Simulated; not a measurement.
Compressing Mn3AgN: a fit and a missing row

Mn3AgN, Pm-3m, a = 4.027 Å. The structure is a COD entry; whether it is the stable form wasn't checked. The program: r2SCAN, PAW, 500 eV, Γ-centred 10×10×10 mesh on 5 atoms, Gaussian smearing 0.10 eV; collinear spin, largest moment 3.3 μB. Symmetry fixes shape and atoms, so the cell is only scaled; pressure is positive in compression.

```
V (Å³/atom) P (GPa)
     12.279        ?
     12.671     4.07
     13.063     0.01
     13.455    -3.57
     13.847    -6.93
```

Q: Take V0 = 13.063 Å³/atom, count pressures from its P0 = 0.01 GPa, fit the third-order Birch–Murnaghan form to the other rows, and predict the missing pressure.

A: With the Eulerian strain f = ½[(V0/V)^(2/3) − 1] and y = (P − P0)/[3f(1 + 2f)^(5/2)], the form is the line y = B0 + 1.5 B0 (B0′ − 4) f. Rows (f, y): 0.01026, 125.4; -0.00976, 128.4; -0.01906, 133.8. Means f = -0.006187, y = 129.20; Σ(Δf)² = 0.0004490, ΣΔfΔy = -0.1189; the slope is their ratio. y = 127.6 − 264.7 f GPa, so B0 = 127.6 GPa and B0′ = 4 + 2 × (-264.7)/(3 × 127.6) = 2.62. At V = 12.279, f = 0.02106, y = 122.03 and P = 8.56 GPa. The run gave 9.33 GPa, so the fit is 0.77 GPa too low, 4.7 % of the span of the series, against an rms of 0.04 GPa on the fitted rows. The row lies outside the fitted range. The records show no cause, and too few rows are left to test a further term.

The state reached may not be the lowest one. The program reads another magnetic order as possibly lower. Moments started parallel, and an antiferromagnetic order may lie lower.

Cost: 5 runs of about 4.3 core-minutes in all, on Intel Xeon 6975P-C (Granite Rapids) (shared hosts).